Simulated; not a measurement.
Input for the program (plane-wave DFT, PAW):

```yaml
crystal:
  lattice:
    - [3.6214862519, 0.0, 0.0]
    - [0.0, 3.6214862519, 0.0]
    - [0.0, 0.0, 8.3466745456]
  atoms:
    - { symbol: Zr, position: [0.0, 0.5, 0.2428997271] }
    - { symbol: Zr, position: [0.5, 0.0, 0.7571002729] }
    - { symbol: Si, position: [0.0, 0.0, 0.0] }
    - { symbol: Si, position: [0.5, 0.5, 0.0] }
    - { symbol: Te, position: [0.0, 0.5, 0.6198117471] }
    - { symbol: Te, position: [0.5, 0.0, 0.3801882529] }
basis:
  ecutwfc: 420
kpoints:
  mp_grid: { grid: [10, 10, 4] }
hamiltonian:
  xc: pbe
  dispersion: d3bj
scf:
  occupations: { method: gaussian, width: 0.1 }
output:
  forces: true
  stress: true
  eigenvalues: true
relax:
  adjacent_minimum: "off"
  f_tol: 0.01
  max_steps: 30
  cell: { stress_tol: 0.1, fix: [volume] }
```

Run as
```bash
dft run input.yaml --threads 1 --pin off --max-ram 2560MiB --backend cpu --events-out ev --progress --plain --runs-dir out
```

These are results of DFT PBE+D3(BJ), scalar-relativistic, plane waves, PAW, not measurements.

Abridged output:

```
Pseudopotentials: kind: paw
Pseudopotential: Zr, paw, valence charge 12, recommended cutoff 420 eV (normal)
Pseudopotential: Si, paw, valence charge 4, recommended cutoff 420 eV (normal)
Pseudopotential: Te, paw, valence charge 16, recommended cutoff 420 eV (normal)
Functional definition: PBE
Crystal: 6 atoms, lattice volume = 109.468 Å³
Basis set: ecut = 420 eV, 2107 PW (Γ), exchange–correlation on 50×50×120 points (8 copies of the dense FFT grid, shifted against one another)
Bands: 39, of which v1, the nominal top of the filled ones, is band 32 counted from 1 (31 counted from 0)
Symmetry: 16 space group operations
Space group: P4/nmm (ITA 129), of the structure as read, at distance tolerance 4.8e-5 Å
k-points: 63 of 400
Initial density: superposition of atomic densities (neutral atoms: chi_scale 0, normalization atom), corrected by the library's trained network
Initial wavefunctions: pseudopotential atomic-orbital guess
Functional: x = pbe(κ = 0.804, μ = 0.21951497), c = pbe(β = 0.06672455)
SCF iter   1: F=—  HF=-23606.584548 eV  |F-HF|=—  |Δ(HF+E_count)|=         —  Δρ=4.36e-3  dr2=2.74e-2  ethr=1.77e-3  ⟨swp⟩=6.8  Hψ=10761  notcnv=0
SCF iter   2: F=—  HF=-23606.582466 eV  |F-HF|=—  |Δ(HF+E_count)|=   2.08e-3  Δρ=2.32e-3  dr2=6.82e-3  ethr=4.29e-5  ⟨swp⟩=1.6  Hψ=3092  notcnv=0
SCF iter   3: F=—  HF=-23606.583338 eV  |F-HF|=—  |Δ(HF+E_count)|=   8.72e-4  Δρ=5.17e-4  dr2=2.65e-4  ethr=1.07e-5  ⟨swp⟩=2.0  Hψ=3180  notcnv=0
SCF iter   4: F=—  HF=-23606.583333 eV  |F-HF|=—  |Δ(HF+E_count)|=   4.58e-6  Δρ=2.37e-4  dr2=1.00e-4  ethr=4.15e-7  ⟨swp⟩=2.0  Hψ=4217  notcnv=0
SCF iter   5: F=—  HF=-23606.583340 eV  |F-HF|=—  |Δ(HF+E_count)|=   6.86e-6  Δρ=5.85e-5  dr2=9.22e-6  ethr=1.56e-7  ⟨swp⟩=2.0  Hψ=2837  notcnv=0
SCF iter   6: F=—  HF=-23606.583323 eV  |F-HF|=—  |Δ(HF+E_count)|=   1.75e-5  Δρ=1.52e-5  dr2=3.80e-7  ethr=1.44e-8  ⟨swp⟩=2.0  Hψ=3233  notcnv=0
SCF iter   7: F=-23606.583323 eV  HF=-23606.583323 eV  |F-HF|=2.14e-8  |Δ(HF+E_count)|=   9.38e-9  Δρ=3.32e-6  dr2=2.56e-8  ethr=1.56e-10  ⟨swp⟩=9.2  Hψ=10440  notcnv=0
SCF 1 converged in 7 iterations: F = -23606.583323 eV  dr2 = 2.56e-8
relax step   1: F+E_penalty+E_count = -23606.58332270 eV  Δ(F+E_penalty+E_count) = +0.000e0 eV  max|allowed force component| = 1.133e-1 eV/Å  Δτ_max = 0.0000 Å  P = +13.855 GPa  Ω = 109.468 Å³  fix = [volume]  reactions: volume +13.855 GPa (7 SCF iters, dr2 threshold 1.00e-7 eV, accepted)
Initial density: handed on by an earlier stage of this run
Initial wavefunctions: those handed on with the density
SCF iter   1: F=—  HF=-23606.574719 eV  |F-HF|=—  |Δ(HF+E_count)|=         —  Δρ=3.00e-3  dr2=1.57e-2  ethr=2.18e-5  ⟨swp⟩=1.9  Hψ=10593  notcnv=0
SCF iter   2: F=—  HF=-23606.572782 eV  |F-HF|=—  |Δ(HF+E_count)|=   1.94e-3  Δρ=1.79e-3  dr2=6.93e-3  ethr=2.18e-5  ⟨swp⟩=1.0  Hψ=2458  notcnv=0
SCF iter   3: F=—  HF=-23606.571554 eV  |F-HF|=—  |Δ(HF+E_count)|=   1.23e-3  Δρ=2.18e-4  dr2=1.75e-4  ethr=1.08e-5  ⟨swp⟩=2.1  Hψ=2804  notcnv=0
SCF iter   4: F=—  HF=-23606.571515 eV  |F-HF|=—  |Δ(HF+E_count)|=   3.86e-5  Δρ=8.73e-5  dr2=1.50e-5  ethr=2.73e-7  ⟨swp⟩=2.1  Hψ=3003  notcnv=0
SCF iter   5: F=—  HF=-23606.571515 eV  |F-HF|=—  |Δ(HF+E_count)|=   4.28e-7  Δρ=1.88e-5  dr2=7.01e-7  ethr=2.35e-8  ⟨swp⟩=2.3  Hψ=3570  notcnv=0
SCF iter   6: F=-23606.571515 eV  HF=-23606.571515 eV  |F-HF|=8.16e-8  |Δ(HF+E_count)|=   9.94e-8  Δρ=5.59e-6  dr2=1.05e-7  ethr=9.37e-10  ⟨swp⟩=5.8  Hψ=9684  notcnv=0
SCF 2 converged in 6 iterations: F = -23606.571515 eV  dr2 = 1.05e-7
relax step   2: F+E_penalty+E_count = -23606.57151479 eV  Δ(F+E_penalty+E_count) = +1.181e-2 eV  max|allowed force component| = 3.711e-1 eV/Å  Δτ_max = 0.0487 Å  P = +13.360 GPa  Ω = 109.468 Å³  energy of the carried Pulay correction = -4.317e-18 eV  fix = [volume]  (6 SCF iters, dr2 threshold 6.00e-7 eV, rejected (line search))
SCF iter   1: F=—  HF=-23606.587517 eV  |F-HF|=—  |Δ(HF+E_count)|=         —  Δρ=2.02e-3  dr2=5.98e-3  ethr=1.03e-5  ⟨swp⟩=2.0  Hψ=10397  notcnv=0
SCF iter   2: F=—  HF=-23606.586649 eV  |F-HF|=—  |Δ(HF+E_count)|=   8.68e-4  Δρ=1.19e-3  dr2=2.43e-3  ethr=9.34e-6  ⟨swp⟩=1.0  Hψ=2457  notcnv=0
SCF iter   3: F=—  HF=-23606.586196 eV  |F-HF|=—  |Δ(HF+E_count)|=   4.54e-4  Δρ=1.53e-4  dr2=6.69e-5  ethr=3.79e-6  ⟨swp⟩=3.0  Hψ=4296  notcnv=0
SCF iter   4: F=—  HF=-23606.586166 eV  |F-HF|=—  |Δ(HF+E_count)|=   2.96e-5  Δρ=5.16e-5  dr2=3.98e-6  ethr=1.04e-7  ⟨swp⟩=2.0  Hψ=2710  notcnv=0
SCF iter   5: F=—  HF=-23606.586167 eV  |F-HF|=—  |Δ(HF+E_count)|=   1.21e-6  Δρ=1.03e-5  dr2=9.48e-8  ethr=6.21e-9  ⟨swp⟩=2.5  Hψ=4287  notcnv=0
SCF iter   6: F=—  HF=-23606.586167 eV  |F-HF|=—  |Δ(HF+E_count)|=   3.44e-9  Δρ=1.94e-6  dr2=1.28e-8  ethr=1.48e-10  ⟨swp⟩=2.0  Hψ=4079  notcnv=0
SCF iter   7: F=—  HF=-23606.586167 eV  |F-HF|=—  |Δ(HF+E_count)|=   1.50e-9  Δρ=8.34e-7  dr2=1.21e-9  ethr=2.00e-11  ⟨swp⟩=3.0  Hψ=4389  notcnv=0
SCF iter   8: F=-23606.586167 eV  HF=-23606.586167 eV  |F-HF|=8.37e-11  |Δ(HF+E_count)|=  1.20e-10  Δρ=2.68e-7  dr2=1.63e-10  ethr=1.00e-12  ⟨swp⟩=4.2  Hψ=8114  notcnv=0
SCF 3 converged in 8 iterations: F = -23606.586167 eV  dr2 = 1.63e-10
relax step   3: F+E_penalty+E_count = -23606.58616714 eV  Δ(F+E_penalty+E_count) = -2.844e-3 eV  max|allowed force component| = 2.766e-2 eV/Å  Δτ_max = 0.0113 Å  P = +13.660 GPa  Ω = 109.468 Å³  fix = [volume]  reactions: volume +13.660 GPa (8 SCF iters, accepted)
Basis set: ecut = 420 eV, 2123 PW (Γ), exchange–correlation on 50×50×120 points (8 copies of the dense FFT grid, shifted against one another)
SCF iter   1: F=—  HF=-23606.586277 eV  |F-HF|=—  |Δ(HF+E_count)|=         —  Δρ=1.85e-4  dr2=3.90e-5  ethr=5.62e-8  ⟨swp⟩=2.7  Hψ=11557  notcnv=0
SCF iter   2: F=—  HF=-23606.586249 eV  |F-HF|=—  |Δ(HF+E_count)|=   2.83e-5  Δρ=1.08e-4  dr2=1.34e-5  ethr=5.62e-8  ⟨swp⟩=1.0  Hψ=2457  notcnv=0
SCF iter   3: F=—  HF=-23606.586246 eV  |F-HF|=—  |Δ(HF+E_count)|=   2.79e-6  Δρ=1.91e-5  dr2=5.40e-7  ethr=2.09e-8  ⟨swp⟩=2.2  Hψ=4304  notcnv=0
SCF iter   4: F=-23606.586246 eV  HF=-23606.586246 eV  |F-HF|=7.77e-9  |Δ(HF+E_count)|=   6.92e-8  Δρ=5.29e-6  dr2=3.26e-8  ethr=7.47e-11  ⟨swp⟩=3.1  Hψ=10967  notcnv=0
SCF 4 converged in 4 iterations: F = -23606.586246 eV  dr2 = 3.26e-8
relax step   4: F+E_penalty+E_count = -23606.58624604 eV  Δ(F+E_penalty+E_count) = -7.890e-5 eV  max|allowed force component| = 5.822e-3 eV/Å  Δτ_max = 0.0031 Å  P = +13.627 GPa  Ω = 109.468 Å³  energy of the carried Pulay correction = +8.634e-18 eV  fix = [volume]  reactions: volume +13.627 GPa (4 SCF iters, dr2 threshold 4.78e-8 eV, accepted)
Initial wavefunctions: pseudopotential atomic-orbital guess (no wavefunctions were taken with the density)
SCF iter   1: F=—  HF=-23606.586255 eV  |F-HF|=—  |Δ(HF+E_count)|=         —  Δρ=6.67e-5  dr2=1.33e-7  ethr=3.16e-7  ⟨swp⟩=2.8  Hψ=16260  notcnv=0
SCF iter   2: F=—  HF=-23606.586249 eV  |F-HF|=—  |Δ(HF+E_count)|=   6.53e-6  Δρ=3.39e-5  dr2=4.23e-8  ethr=2.07e-10  ⟨swp⟩=2.8  Hψ=4708  notcnv=0
SCF iter   3: F=—  HF=-23606.586254 eV  |F-HF|=—  |Δ(HF+E_count)|=   5.24e-6  Δρ=1.11e-6  dr2=3.32e-9  ethr=6.61e-11  ⟨swp⟩=1.0  Hψ=2458  notcnv=0
SCF iter   4: F=—  HF=-23606.586254 eV  |F-HF|=—  |Δ(HF+E_count)|=  4.80e-10  Δρ=5.85e-7  dr2=7.90e-10  ethr=5.19e-12  ⟨swp⟩=2.2  Hψ=4376  notcnv=0
SCF iter   5: F=-23606.586254 eV  HF=-23606.586254 eV  |F-HF|=4.00e-11  |Δ(HF+E_count)|=  4.07e-10  Δρ=1.62e-7  dr2=8.33e-11  ethr=1.00e-12  ⟨swp⟩=5.0  Hψ=8516  notcnv=0
SCF 5 converged in 5 iterations: F = -23606.586254 eV  dr2 = 8.33e-11
SCF converged after 5 iterations
Free energy (F): -23606.586254 eV
Harris-Foulkes:  -23606.586254 eV  (|F-HF|=4.00e-11)
Internal energy: -23606.577864 eV  (E = F + TS)
E sigma→0 (E₀):  -23606.582059 eV
Entropy (-TS):   -0.008390 eV (-1.398 meV/atom)
Fermi energy:    15.408490 eV
--- Per-component energies (eV) ---
  E_band       = -428.010181
  E_kinetic    = 1133.933727
  E_local      = -3960.931087  (includes V_loc(G=0)·N_el)
  E_nonlocal   = -407.890970
  E_hartree    = 2217.881173
  E_xc         = -694.827168
  E_vxc        = -700.894591  (∫ρ·V_xc dr)
  E_paw        = -16260.212816  (= ΣΔE_a)
  E_vpaw       = -927.989583  (= ΣTr[D̂ρ^β])
  E_aug_tail   = -0.000328  (compensation charges beyond the density's cutoff)
  E_ewald      = -5630.968943
  E_disp       = -3.561451  (pairwise vdW)
  E_smearing   = -0.008390  (= −TS)
--- Forces (eV/Å), atoms counted from 1 ---
  atom   1  Zr     0.00000000     0.00000000     0.00103075
  atom   2  Zr     0.00000000     0.00000000    -0.00103075
  atom   3  Si     0.00000000     0.00000000     0.00000000
  atom   4  Si     0.00000000     0.00000000     0.00000000
  atom   5  Te     0.00000000     0.00000000     0.00582209
  atom   6  Te     0.00000000     0.00000000    -0.00582209
--- Stress (GPa, compression-positive) ---
       13.624881       0.000000       0.000000
        0.000000      13.624881       0.000000
        0.000000       0.000000      13.631084
  P = ⅓ Tr σ = 13.6269 GPa (136.269 kbar)
--- Band table (eV; the first three rows and the last of 63) ---
  k-point 0: bands = ["-33.2797", "-33.2788", "-22.0576", "-22.0452", "-22.0452", "-22.0424", "-22.0363", "-22.0298", "-22.0240", "-22.0135", "-22.0123", "-22.0123", "-11.5033", "-11.4437", "-11.3924", "-11.3924", "-11.3865", "-11.3865", "0.9503", "3.5397", "4.1815", "9.7465", "11.1269", "11.8683", "11.9022", "11.9022", "12.9559", "12.9559", "13.0454", "14.5724", "14.5724", "14.7823", "15.6284", "16.2046", "16.9656", "17.1618", "17.3122", "17.3122", "19.2765"]
  k-point 1: bands = ["-33.2796", "-33.2789", "-22.0576", "-22.0452", "-22.0452", "-22.0424", "-22.0363", "-22.0298", "-22.0240", "-22.0134", "-22.0123", "-22.0123", "-11.4947", "-11.4525", "-11.3915", "-11.3915", "-11.3874", "-11.3874", "0.9924", "3.2241", "4.5304", "9.2174", "11.8993", "11.9786", "11.9786", "11.9813", "12.7672", "12.7672", "12.9624", "14.7627", "14.7627", "14.8255", "15.1782", "16.4527", "16.9818", "17.1434", "17.2764", "17.2764", "17.9208"]
  k-point 2: bands = ["-33.2794", "-33.2790", "-22.0576", "-22.0452", "-22.0452", "-22.0424", "-22.0363", "-22.0298", "-22.0240", "-22.0134", "-22.0123", "-22.0123", "-11.4752", "-11.4721", "-11.3900", "-11.3900", "-11.3889", "-11.3889", "1.0384", "3.0132", "4.7783", "8.8611", "11.9342", "12.0952", "12.0952", "12.5577", "12.5577", "12.8792", "13.1637", "13.7529", "14.9409", "14.9409", "15.5500", "16.7705", "17.0028", "17.0131", "17.1202", "17.2327", "17.2327"]
  k-point 62: bands = ["-33.2561", "-33.2561", "-22.0545", "-22.0545", "-22.0524", "-22.0524", "-22.0137", "-22.0137", "-22.0123", "-22.0123", "-22.0093", "-22.0093", "-11.5669", "-11.5669", "-11.5665", "-11.5665", "-11.4025", "-11.4025", "3.7054", "3.7054", "8.1425", "8.1425", "8.7508", "8.7508", "9.3586", "9.3586", "11.8664", "11.8664", "12.1708", "12.1708", "13.4326", "13.4326", "16.7353", "16.7353", "18.7144", "18.7144", "19.3748", "19.3748", "19.6393"]
--- Relaxed structure (4 steps of the walk, 3 accepted, 1 SCFs on fresh bases) ---
  F+E_penalty+E_count = -23606.58625378 eV   max|allowed force component| = 5.822e-3 eV/Å   (the final SCF, on the basis selected at the relaxed cell)
  cell:  # Å, volume = 109.4680 Å³
    - [3.62879758, 0.0, 0.0]
    - [0.0, 3.62879758, 0.0]
    - [0.0, 0.0, 8.31307454]
  atoms:
    - { symbol: Zr, position: [0.0, 0.49999999, 0.24399103] }
    - { symbol: Zr, position: [0.49999999, 0.0, 0.75600896] }
    - { symbol: Si, position: [0.0, 0.0, 0.0] }
    - { symbol: Si, position: [0.49999999, 0.49999999, 0.0] }
    - { symbol: Te, position: [0.0, 0.49999999, 0.61808237] }
    - { symbol: Te, position: [0.49999999, 0.0, 0.38191762] }
```

The relaxation met its thresholds.

It took 99 s on 1 thread of Intel(R) Xeon(R) Platinum 8259CL CPU @ 2.50GHz (Skylake/Cascade Lake) (shared host), peak memory 0.66 GiB.